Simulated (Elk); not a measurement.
## TlCl under changes of volume

One of the cells (34.040 Å³/atom); the others are scaled copies at fixed shape and fractional positions:

```
Tl Cl
1.0
     0.00000    3.24087    3.24087
     3.24087    0.00000    3.24087
     3.24087    3.24087    0.00000
Tl Cl
1 1
Direct
  0.00000 0.00000 0.00000
  0.50000 0.50000 0.50000
```

The cell comes from a database or a generator and needn't be the stable form of this composition.

| Quantity | Value |
| --- | --- |
| Program | Elk 11.2.3 (patched build) |
| Functional | PBE |
| Potentials or basis | APW+lo converged |
| rgkmax | 10 |
| k mesh | 7 × 7 × 7 |
| Occupations | fermi-dirac, width 0.05 eV |
| Spin | no spin polarisation |

| volume (Å³/atom) | energy over the lowest point (meV/atom) | gap on the mesh (eV) |
| --- | --- | --- |
| 31.370 | 24.21 | 2.54 |
| 32.037 | 15.16 | 2.61 |
| 32.705 | 8.46 | 2.67 |
| 34.040 | ? | ? |
| 34.707 | 0.00 | 2.82 |
| 35.375 | 0.39 | 2.87 |

Question: What does the run at 34.040 Å³/atom give?

Answer: Energy over the lowest point 1.09 meV/atom; gap on the mesh 2.77 eV.

Worked out: A Birch-Murnaghan fit of order 3 (a polynomial in V^(-2/3)) to the other rows has its minimum at 34.86 Å³/atom with B0 = V·E''(V) = 18.0 GPa and B' = 5.0. It gives 1.09 meV/atom at 34.040 Å³/atom, against the run's 1.09. A straight line through the other rows of the gap, of slope 2.69 eV per unit of ln V (its deformation potential), gives 2.77 eV, against the run's 2.77.

Energies are extrapolated to zero smearing.

Caveats: spin-orbit coupling is left out, which as a rule narrows the gap of such compounds by several tenths of an eV; an odd mesh through Γ misses points on the zone boundary, where band edges often lie.

Time and hardware: 6 timed runs behind this (PBE equation of state; inputs of 2 atoms) needed 22 to 25 s of wall time each (median 24 s), on 4 threads of Arm Neoverse V2. Launch command: `OMP_NUM_THREADS=4 elk`. The hosts were shared, so the times are rough.
